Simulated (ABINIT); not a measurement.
A calculation with ABINIT 10.8.3 (patched build) of BaSO4 (ASE script, structure typed inline):

The input run.py:

```python
import json, os
import numpy as np
from ase.units import GPa
from ase.calculators.abinit import Abinit, AbinitProfile
from ase import Atoms

atoms = Atoms(['Ba', 'S', 'O', 'O', 'O', 'O'],
              cell=[[0.0, 3.69878, 3.69878], [3.69878, 0.0, 3.69878], [3.69878, 3.69878, 0.0]],
              scaled_positions=[[0.5, 0.5, 0.5], [0.0, 0.0, 0.0], [0.883612, 0.883612, 0.883612], [0.349164, 0.883612, 0.883612], [0.883612, 0.883612, 0.349164], [0.883612, 0.349164, 0.883612]],
              pbc=True)

profile = AbinitProfile(command='abinit', pp_paths=[os.path.abspath('pseudos')])
params = dict(
    pps='pawxml', xc='PBE',
    ecut=625.8619,
    pawecutdg=1224.5124,
    pawovlp=30,
    kptopt=1,
    ngkpt=[6, 6, 6],
    nshiftk=1,
    shiftk=[0.0, 0.0, 0.0],
    ixc=11,
    nband=24,
    occopt=3,
    tsmear=0.05,
    nstep=100,
    tolvrs=1e-09,
    prtwf=0,
    prtden=0,
)

atoms.calc = Abinit(profile=profile, directory='run', **params)
energy = atoms.get_potential_energy()
forces = atoms.get_forces()
stress = atoms.get_stress()
print(f'energy {energy:.6f} eV')
print('forces (eV/A)')
print(np.round(forces, 5))
print('stress (GPa, Voigt, tension positive)', np.round(stress / GPa, 4))
json.dump(dict(energy=energy, forces=forces.tolist(), stress=stress.tolist(), cell=atoms.cell.tolist(), frac=atoms.get_scaled_positions(wrap=False).tolist()), open('results.json', 'w'))
```

Potentials or basis: JTH PAW PBE v2.0.

The run is started by

```bash
$ python run.py
```

The cell comes from a database or a generator and needn't be the stable form of this composition.

Write the same calculation in another form: native input, structure typed inline.

As run:

File run.abi:

```
# Pseudopotentials
pp_dirpath "./"
pseudos "Ba.GGA_PBE-JTH.xml, S.GGA_PBE-JTH.xml, O.GGA_PBE-JTH.xml"

# Structure
acell 3*1.0
rprim
     0.0000000000     6.9896811952     6.9896811952
     6.9896811952     0.0000000000     6.9896811952
     6.9896811952     6.9896811952     0.0000000000
ntypat 3
znucl 56 16 8
natom 6
typat 1 2 3 3 3 3
xred
     0.5000000000     0.5000000000     0.5000000000
     0.0000000000     0.0000000000     0.0000000000
     0.8836120000     0.8836120000     0.8836120000
     0.3491640000     0.8836120000     0.8836120000
     0.8836120000     0.8836120000     0.3491640000
     0.8836120000     0.3491640000     0.8836120000

# Plane-wave basis
ecut 23.0
pawecutdg 45.0
pawovlp 30

# k points
kptopt 1
ngkpt 6 6 6
nshiftk 1
shiftk 0.0 0.0 0.0

# Exchange and correlation
ixc 11

# Bands and occupations
nband 24
occopt 3
tsmear 0.00183747

# SCF cycle
nstep 100
tolvrs 1.0e-9

# Output
iomode 3
prtwf 0
prtden 0
prteig 0
prtebands 0
```

Potentials or basis: JTH PAW PBE v2.0.

Run with:

```bash
$ abinit run.abi > log 2>&1
```

Both were run:

|  | ASE script, structure typed inline | native input, structure typed inline |
| --- | --- | --- |
| Pressure | 0.4 GPa | 0.4 GPa |
| Largest force | 0.171 eV/Å | 0.171 eV/Å |
| Band gap on the k mesh | 4.49 eV, indirect (least direct gap 4.50 eV) | 4.49 eV, indirect (least direct gap 4.50 eV) |

Keys that steer only the numerical path or the files written may differ.

Caveat: the atomic spheres overlap; this set's barium file shifts pressures by 1.5 GPa and gaps by 0.1 eV against other sets; spin-orbit coupling is left out, which moves the levels of the heavy elements.

Of two timed runs behind this (PBE single point; inputs of 6 atoms), the shorter took 72 s of wall time and the longer 74 s, on one thread of Arm Neoverse V1. The hosts were shared with other jobs, which can slow a run.
